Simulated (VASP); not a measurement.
# Ti2C (R-3m) in VASP: notebook

One crystal, Ti2C, is run at these levels: LDA; tasks: single point.

Everything below comes from runs of VASP 6.6.1. Logs are shortened: lines on timing, memory, paths and dates and some standing lists are left out, and cuts for length are marked.

## (1) The structure

The structure is trigonal, space group R-3m (No. 166). The conventional cell has a = 3.081 Å, b = 3.081 Å, c = 14.441 Å, α = 90.00°, β = 90.00°, γ = 120.00°. Around Ti (site symmetry 3m) lie 3 C at 2.11 Å. C (site symmetry -3m) has 6 Ti at 2.11 Å as nearest neighbours.

The cell comes from a database or a generator and needn't be the stable form of this composition.

## (2) Single point, LDA

File INCAR:

```
PREC = Accurate
ENCUT = 460
EDIFF = 1E-6
ISMEAR = -1
SIGMA = 0.02
LREAL = False
LASPH = True
NELM = 100
ALGO = Normal
ISIF = 2
LWAVE = False
LCHARG = False
NBANDS = 21
ADDGRID = False
```

File KPOINTS:

```
regular mesh
0
Gamma
  13 13 13
```

File POSCAR:

```
Ti2C
1.0
    1.5406981810      0.8895225095      4.8137698526
   -1.5406981810      0.8895225095      4.8137698526
    0.0000000000     -1.7790450191      4.8137698526
Ti C
2 1
Direct
    0.7545021700      0.7545021700      0.7545021700
    0.2454978300      0.2454978300      0.2454978300
    0.5000000000      0.5000000000      0.5000000000
```

Potentials or basis: VASP PAW LDA potentials, release 64 (Ti_sv, C).

Command:

```
$ cat potpaw_LDA.64/Ti_sv/POTCAR potpaw_LDA.64/C/POTCAR > POTCAR
$ mpirun -np 1 vasp_std > vasp.out
```

OUTCAR:

```text
PREC = Accurate
   ENCUT = 460
   EDIFF = 1E-6
   ISMEAR = -1
   LREAL = False
   LASPH = True
   NELM = 100
   ISIF = 2

 Found    231 irreducible k-points:

 Following reciprocal coordinates:
            Coordinates               Weight
  0.000000  0.000000  0.000000      1.000000
  0.076923  0.000000  0.000000      6.000000
  0.153846  0.000000  0.000000      6.000000
  0.230769  0.000000 -0.000000      6.000000
  0.307692  0.000000  0.000000      6.000000
  0.384615  0.000000 -0.000000      6.000000
   k-points           NKPTS =    231   k-points in BZ     NKDIM =    231   number of bands    NBANDS=     21
   number of dos      NEDOS =    301   number of ions     NIONS =      3
   total plane-waves  NPLWV =  46656
   dimension x,y,z NGX =    36 NGY =   36 NGZ =   36
   dimension x,y,z NGXF=    72 NGYF=   72 NGZF=   72
   ions per type =               2   1
   NGX,Y,Z   is equivalent  to a cutoff of  11.66, 11.66, 11.66 a.u.
   NGXF,Y,Z  is equivalent  to a cutoff of  23.32, 23.32, 23.32 a.u.
 SYSTEM =  unknown system
   PREC   = accura    normal or accurate (medium, high low for compatibility)
   ISTART =      0    job   : 0-new  1-cont  2-samecut
   ICHARG =      2    charge: 1-file 2-atom 10-const
   ISPIN  =      1    spin polarized calculation?
   LNONCOLLINEAR =      F non collinear calculations
   LSORBIT =      F    spin-orbit coupling
   LASPH  =      T    aspherical Exc in radial PAW
   ENCUT  =  460.0 eV  33.81 Ry    5.81 a.u.   8.97  8.97  8.97*2*pi/ulx,y,z
   NELM   =    100;   NELMIN=  2; NELMDL= -5     # of ELM steps
   EDIFF  = 0.1E-05   stopping-criterion for ELM
   LREAL  =      F    real-space projection
   EDIFFG = 0.1E-04   stopping-criterion for IOM
   NSW    =      0    number of steps for IOM
   IBRION =     -1    ionic relax: 0-MD 1-quasi-New 2-CG
   NFREE  =      0    steps in history (QN), initial steepest desc. (CG)
   ISIF   =      2    stress and relaxation
   ISYM   =      2    0-nonsym 1-usesym 2-fastsym
   POTIM  = 0.5000    time-step for ionic-motion
   TEBEG  =    0.0;   TEEND  =   0.0 temperature during run
   PSTRESS=    0.0 pullay stress
   NELECT =      28.0000    total number of electrons
   NUPDOWN=      -1.0000    fix difference up-down
   EMIN   =  10.00;   EMAX   =-10.00  energy-range for DOS
   EFERMI =   0.00;   METHOD = LEGACY
   ISMEAR =    -1;   SIGMA  =   0.02  broadening in eV -4-tet -1-fermi 0-gaus
   EFERMI_NEDOS =   21; number of points for ismear=-14 and -15
   IALGO  =     38    algorithm
   IMIX   =      4    mixing-type and parameters
     AMIX     =   0.40;   BMIX     =  1.00
     AMIX_MAG =   1.60;   BMIX_MAG =  1.00
  volume/ion in A,a.u.               =      13.19        89.04
  Fermi-wavevector in a.u.,A,eV,Ry     =   1.458670  2.756487 28.949376  2.127719
  Thomas-Fermi vector in A             =   2.575328
   LORBIT       =      0    0 simple, 1 ext, 2 COOP (PROOUT), +10 PAW based schemes
   GGA     = CA    functional components
   LHFCALC =     F    Hartree Fock is set to
   AEXX    =    0.0000 exact exchange contribution
   IVDW    =     0    specifies the selected vdW correction
   LEPSILON=     F    determine dielectric tensor
   LRPA    =     F    only Hartree local field effects (RPA)
 non-spin polarized calculation
  energy-cutoff  :      460.00
  volume of cell :       39.58
 maximum number of plane-waves:       922
   NGX = 17   NGY = 17   NGZ = 17

 number of electron      27.9999999 magnetization

 Free energy of the ion-electron system (eV)
  ---------------------------------------------------
  ext. energy  EPLUGINS =         0.00000000
  ---------------------------------------------------
  free energy    TOTEN  =       -29.28814939 eV

  energy without entropy =      -29.28605547  energy(sigma->0) =      -29.28710243

 E-fermi :   8.1521     XC(G=0): -12.0979

 val. band max:        8.1415564387   @ k =  -0.4615   0.4615   0.3077
 cond. band min:       8.1617640926   @ k =   0.3077   0.1538   0.1538
 fundamental gap:      0.0202076539
 Fermi energy:         8.1520854961

 k-point     1 :       0.0000    0.0000    0.0000
  band No.  band energies     occupation
      1     -47.8971      2.00000
      2     -47.7908      2.00000
      3     -24.8690      2.00000
      4     -24.3325      2.00000
      5     -24.3325      2.00000
      6     -24.2907      2.00000
[... 13 lines left out ...]
     20      11.1172      0.00000
     21      12.1799      0.00000

 k-point     2 :       0.0769    0.0000    0.0000
  band No.  band energies     occupation
      1     -47.8930      2.00000
      2     -47.7896      2.00000
      3     -24.8585      2.00000
      4     -24.3538      2.00000
      5     -24.3372      2.00000
      6     -24.2939      2.00000
[... 13 lines left out ...]
     20      11.1575      0.00000
     21      12.2917      0.00000

 k-point     3 :       0.1538    0.0000    0.0000
  band No.  band energies     occupation
      1     -47.8813      2.00000
      2     -47.7867      2.00000
      3     -24.8286      2.00000
      4     -24.4100      2.00000
      5     -24.3502      2.00000
      6     -24.3304      2.00000
[... 13 lines left out ...]
     20      11.2957      0.00000
     21      12.5521      0.00000

 k-point     4 :       0.2308    0.0000   -0.0000
  band No.  band energies     occupation
      1     -47.8641      2.00000
      2     -47.7835      2.00000
      3     -24.7837      2.00000
      4     -24.4872      2.00000
      5     -24.4062      2.00000
      6     -24.3684      2.00000
[... 13 lines left out ...]
     20      11.4417      0.00000
     21      13.0117      0.00000

 k-point     5 :       0.3077    0.0000    0.0000
  band No.  band energies     occupation
      1     -47.8438      2.00000
      2     -47.7818      2.00000
      3     -24.7325      2.00000
      4     -24.5674      2.00000
      5     -24.4808      2.00000
      6     -24.3877      2.00000
[... 13 lines left out ...]
     20      11.4612      0.00000
     21      13.2406      0.00000

 k-point     6 :       0.3846    0.0000   -0.0000
  band No.  band energies     occupation
      1     -47.8240      2.00000
      2     -47.7834      2.00000
      3     -24.6950      2.00000
      4     -24.6285      2.00000
      5     -24.5268      2.00000
      6     -24.4099      2.00000
[... 13 lines left out ...]
     20      11.4582      0.00000
     21      12.6054      0.00000

 [... further k-points ...]

------------------------ aborting loop because EDIFF is reached ----------------------------------------

  FORCE on cell =-STRESS in cart. coord.  units (eV):
  Direction    XX          YY          ZZ          XY          YZ          ZX
  --------------------------------------------------------------------------------------
  -------------------------------------------------------------------------------------
  Total       -2.2973305     -2.2973305     -2.1579366      0.0000000      0.0000000      0.0000000
  in kB      -92.9871581    -92.9871581    -87.3450247      0.0000000      0.0000000      0.0000000
  external PRESSURE =     -91.1064470 kB  Pullay stress =       0.0000000 kB

 VOLUME and BASIS-vectors are now :
 -----------------------------------------------------------------------------
  energy-cutoff  :      460.00
  volume of cell :       39.58
      direct lattice vectors                 reciprocal lattice vectors
     1.540698181  0.889522510  4.813769853     0.324528195  0.187366441  0.069245798
    -1.540698181  0.889522510  4.813769853    -0.324528195  0.187366441  0.069245798
     0.000000000 -1.779045019  4.813769853     0.000000000 -0.374732882  0.069245798

 POSITION                                       TOTAL-FORCE (eV/Angst)
 -----------------------------------------------------------------------------------
      0.00000     -0.00000     10.89600         0.000000     -0.000000      0.346948
      0.00000     -0.00000      3.54531         0.000000      0.000000     -0.346948
      0.00000     -0.00000      7.22065         0.000000     -0.000000      0.000000
 -----------------------------------------------------------------------------------
    total drift:                               -0.000000      0.000000     -0.000000

  FREE ENERGIE OF THE ION-ELECTRON SYSTEM (eV)
  ---------------------------------------------------
  free  energy   TOTEN  =       -29.2881493852 eV

  energy  without entropy=      -29.2860554736  energy(sigma->0) =      -29.28710243
```

Wall time 3.2 min (1 thread of Intel Xeon Platinum 8488C (Sapphire Rapids), shared host); peak memory 0.27 GiB.

These settings aren't checked as converged: the numbers below hold their error.

Results:

```yaml
Free_energy: -29.2881 eV
Pressure: -9.1 GPa
Largest_force: 0.347 eV/Å
Band_gap_on_the_k_mesh: none (metal or under the smearing width)
```

Caveat: the cutoff is under 1.25 times the usual one of these potentials, so pressure, stress and relaxed cells hold a basis-set (Pulay) error.

## (3) Single point, LDA

INCAR: that of step 2 with these lines changed.

```diff
@@ -3,4 +3,4 @@
 EDIFF = 1E-6
-ISMEAR = -1
-SIGMA = 0.02
+ISMEAR = -5
+SIGMA = 0.15
 LREAL = False
```

KPOINTS is that of step 2.

POSCAR is that of step 2.

Potentials or basis: VASP PAW LDA potentials, release 64 (Ti_sv, C).

Command:

```
$ cat potpaw_LDA.64/Ti_sv/POTCAR potpaw_LDA.64/C/POTCAR > POTCAR
$ mpirun -np 1 vasp_std > vasp.out
```

OUTCAR:

```text
PREC = Accurate
   ENCUT = 460
   EDIFF = 1E-6
   ISMEAR = -5
   LREAL = False
   LASPH = True
   NELM = 100
   ISIF = 2

 Found    231 irreducible k-points:

 Following reciprocal coordinates:
            Coordinates               Weight
  0.000000  0.000000  0.000000      1.000000
  0.076923  0.000000  0.000000      6.000000
  0.153846  0.000000  0.000000      6.000000
  0.230769  0.000000 -0.000000      6.000000
  0.307692  0.000000  0.000000      6.000000
  0.384615  0.000000 -0.000000      6.000000
   k-points           NKPTS =    231   k-points in BZ     NKDIM =    231   number of bands    NBANDS=     21
   number of dos      NEDOS =    301   number of ions     NIONS =      3
   total plane-waves  NPLWV =  46656
   dimension x,y,z NGX =    36 NGY =   36 NGZ =   36
   dimension x,y,z NGXF=    72 NGYF=   72 NGZF=   72
   ions per type =               2   1
   NGX,Y,Z   is equivalent  to a cutoff of  11.66, 11.66, 11.66 a.u.
   NGXF,Y,Z  is equivalent  to a cutoff of  23.32, 23.32, 23.32 a.u.
 SYSTEM =  unknown system
   PREC   = accura    normal or accurate (medium, high low for compatibility)
   ISTART =      0    job   : 0-new  1-cont  2-samecut
   ICHARG =      2    charge: 1-file 2-atom 10-const
   ISPIN  =      1    spin polarized calculation?
   LNONCOLLINEAR =      F non collinear calculations
   LSORBIT =      F    spin-orbit coupling
   LASPH  =      T    aspherical Exc in radial PAW
   ENCUT  =  460.0 eV  33.81 Ry    5.81 a.u.   8.97  8.97  8.97*2*pi/ulx,y,z
   NELM   =    100;   NELMIN=  2; NELMDL= -5     # of ELM steps
   EDIFF  = 0.1E-05   stopping-criterion for ELM
   LREAL  =      F    real-space projection
   EDIFFG = 0.1E-04   stopping-criterion for IOM
   NSW    =      0    number of steps for IOM
   IBRION =     -1    ionic relax: 0-MD 1-quasi-New 2-CG
   NFREE  =      0    steps in history (QN), initial steepest desc. (CG)
   ISIF   =      2    stress and relaxation
   ISYM   =      2    0-nonsym 1-usesym 2-fastsym
   POTIM  = 0.5000    time-step for ionic-motion
   TEBEG  =    0.0;   TEEND  =   0.0 temperature during run
   PSTRESS=    0.0 pullay stress
   NELECT =      28.0000    total number of electrons
   NUPDOWN=      -1.0000    fix difference up-down
   EMIN   =  10.00;   EMAX   =-10.00  energy-range for DOS
   EFERMI =   0.00;   METHOD = LEGACY
   ISMEAR =    -5;   SIGMA  =   0.15  broadening in eV -4-tet -1-fermi 0-gaus
   EFERMI_NEDOS =   21; number of points for ismear=-14 and -15
   IALGO  =     38    algorithm
   IMIX   =      4    mixing-type and parameters
     AMIX     =   0.40;   BMIX     =  1.00
     AMIX_MAG =   1.60;   BMIX_MAG =  1.00
  volume/ion in A,a.u.               =      13.19        89.04
  Fermi-wavevector in a.u.,A,eV,Ry     =   1.458670  2.756487 28.949376  2.127719
  Thomas-Fermi vector in A             =   2.575328
   LORBIT       =      0    0 simple, 1 ext, 2 COOP (PROOUT), +10 PAW based schemes
   GGA     = CA    functional components
   LHFCALC =     F    Hartree Fock is set to
   AEXX    =    0.0000 exact exchange contribution
   IVDW    =     0    specifies the selected vdW correction
   LEPSILON=     F    determine dielectric tensor
   LRPA    =     F    only Hartree local field effects (RPA)
 non-spin polarized calculation
 Fermi weights with tetrahedron method with Bloechl corrections
  energy-cutoff  :      460.00
  volume of cell :       39.58
 maximum number of plane-waves:       922
   NGX = 17   NGY = 17   NGZ = 17

 number of electron      27.9999999 magnetization

 Free energy of the ion-electron system (eV)
  ---------------------------------------------------
  ext. energy  EPLUGINS =         0.00000000
  ---------------------------------------------------
  free energy    TOTEN  =       -29.28597624 eV

  energy without entropy =      -29.28597624  energy(sigma->0) =      -29.28597624

 E-fermi :   8.1701     XC(G=0): -12.0978

 val. band max:        8.1754017333   @ k =  -0.4615   0.4615   0.3846
 cond. band min:       8.0880742870   @ k =  -0.2308   0.2308   0.0000
 fundamental gap:     -0.0873274463
 Fermi energy:         8.1701294229

 k-point     1 :       0.0000    0.0000    0.0000
  band No.  band energies     occupation
      1     -47.8967      2.00000
      2     -47.7903      2.00000
      3     -24.8684      2.00000
      4     -24.3322      2.00000
      5     -24.3322      2.00000
      6     -24.2901      2.00000
[... 13 lines left out ...]
     20      11.1176      0.00000
     21      12.1805      0.00000
[... 97 lines left out ...]
 k-point     6 :       0.3846    0.0000   -0.0000
  band No.  band energies     occupation
      1     -47.8236      2.00000
      2     -47.7829      2.00000
      3     -24.6945      2.00000
      4     -24.6281      2.00000
      5     -24.5264      2.00000
      6     -24.4093      2.00000
[... 13 lines left out ...]
     20      11.4586      0.00000
     21      12.6057      0.00000

 [... further k-points ...]

------------------------ aborting loop because EDIFF is reached ----------------------------------------

  FORCE on cell =-STRESS in cart. coord.  units (eV):
  Direction    XX          YY          ZZ          XY          YZ          ZX
  --------------------------------------------------------------------------------------
  -------------------------------------------------------------------------------------
  Total       -2.3072825     -2.3072825     -2.1389823      0.0000000      0.0000000      0.0000000
  in kB      -93.3899768    -93.3899768    -86.5778267      0.0000000      0.0000000      0.0000000
  external PRESSURE =     -91.1192601 kB  Pullay stress =       0.0000000 kB

 VOLUME and BASIS-vectors are now :
 -----------------------------------------------------------------------------
  energy-cutoff  :      460.00
  volume of cell :       39.58
      direct lattice vectors                 reciprocal lattice vectors
     1.540698181  0.889522510  4.813769853     0.324528195  0.187366441  0.069245798
    -1.540698181  0.889522510  4.813769853    -0.324528195  0.187366441  0.069245798
     0.000000000 -1.779045019  4.813769853     0.000000000 -0.374732882  0.069245798

 POSITION                                       TOTAL-FORCE (eV/Angst)
 -----------------------------------------------------------------------------------
      0.00000     -0.00000     10.89600         0.000000     -0.000000      0.326909
      0.00000     -0.00000      3.54531         0.000000      0.000000     -0.326909
      0.00000     -0.00000      7.22065         0.000000      0.000000      0.000000
 -----------------------------------------------------------------------------------
    total drift:                               -0.000000      0.000000     -0.000000

  FREE ENERGIE OF THE ION-ELECTRON SYSTEM (eV)
  ---------------------------------------------------
  free  energy   TOTEN  =       -29.2859762364 eV

  energy  without entropy=      -29.2859762364  energy(sigma->0) =      -29.28597624
```

It took 3.6 min on 1 thread of Intel Xeon Platinum 8488C (Sapphire Rapids), shared host; peak memory 0.28 GiB.

The run converged, but some of its settings lie outside the range that counts as converged, so its numbers aren't taken as properties of the crystal.

Results:

| Item | Value |
| --- | --- |
| Free energy | -29.2860 eV |
| Pressure | -9.1 GPa |
| Largest force | 0.327 eV/Å |
| Band gap on the k mesh | none (metal or under the smearing width) |

Caveat: the cutoff is under 1.25 times the usual one of these potentials, so pressure, stress and relaxed cells hold a basis-set (Pulay) error; tetrahedron occupations give inexact forces and stress in metals.

## (4) Single point, LDA

INCAR: that of step 3 with these lines changed.

```diff
@@ -3,3 +3,3 @@
 EDIFF = 1E-6
-ISMEAR = -5
+ISMEAR = 0
 SIGMA = 0.15
```

KPOINTS is that of step 3.

POSCAR is that of step 3.

Command:

```
$ cat potpaw_LDA.64/Ti_sv/POTCAR potpaw_LDA.64/C/POTCAR > POTCAR
$ mpirun -np 1 vasp_std > vasp.out
```

Wall time 3.6 min (1 thread of Intel Xeon Platinum 8488C (Sapphire Rapids), shared host); peak memory 0.27 GiB.

The run converged, but some of its settings lie outside the range that counts as converged, so its numbers aren't taken as properties of the crystal.

Results:

```
Free energy            : -29.2970 eV
Pressure               : -9.0 GPa
Largest force          : 0.337 eV/Å
Band gap on the k mesh : none (metal or under the smearing width)
```

Caveat: the cutoff is under 1.25 times the usual one of these potentials, so pressure, stress and relaxed cells hold a basis-set (Pulay) error.

## (5) For comparison

An earlier run on the cell as given: functional PBE; potentials or basis VASP PAW PBE potentials, release 64 (Ti_sv, C); cutoff 520 eV; k mesh 10 × 10 × 10; occupations fermi-dirac, width 0.05 eV; no spin polarisation.

* Pressure: 0.7 GPa
* Largest force: 0.043 eV/Å
* Band gap on the k mesh: none (metal or under the smearing width)
